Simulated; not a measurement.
FeO2:

```
CELL_PARAMETERS angstrom
1.49585 0.86363 4.92114
-1.49585 0.86363 4.92114
0.00000 -1.72726 4.92114
ATOMIC_POSITIONS crystal
Fe 0.50000 0.50000 0.50000
O 0.23208 0.23208 0.23208
O 0.76792 0.76792 0.76792
```

The cell comes from a database or a generator and needn't be the stable form of this composition.

Alike in all runs: program unnamed; functional PBEsol; potentials or basis built-in PAW; cutoff 420 eV (not typed: the program's choice for these potentials); k mesh 10 × 10 × 10; occupations fermi-dirac, width 0.05 eV.

Starts and where they ended:

```csv
start,free energy over the lowest (meV/atom),net moment (μB),site or absolute moments (μB),gap
no spin polarisation,151.3,-,-,none (metal or under the smearing width)
"collinear spin, program default start",0.0,2.00,Fe +1.77; O +0.03,none (metal or under the smearing width)
"collinear spin, ferromagnetic start of up to 4.5 μB",0.0,2.00,Fe +1.77; O +0.03,none (metal or under the smearing width)
"collinear spin, ferromagnetic start of up to 3 μB",0.0,2.00,Fe +1.77; O +0.03,none (metal or under the smearing width)
```

Allowing spin polarisation gains 151 meV/atom. A still lower state may exist.

Caveats: the cell is far from rest, so the order of the states can change on relaxing; semilocal functionals often make such compounds metallic where correlation or magnetic order opens a gap, which also shifts bond lengths; forces of over 1 eV/Å show positions far from the minimum, so gaps and moduli don't describe the material at rest; a cell with one magnetic atom can't hold antiferromagnetic order, which such compounds often take (some runs).

Run times: 4 timed runs behind this (PBEsol single point; inputs of 3 atoms) took 4.8 to 24 s of wall time each, on 2 threads of Intel Xeon at 2.5 GHz (Skylake/Cascade Lake). Launch command: `dft run input.yaml --threads 2 --pin off --max-ram 5632MiB --backend cpu --events-out ev --progress --plain --runs-dir out`. The hosts were shared, and the program was a development build.
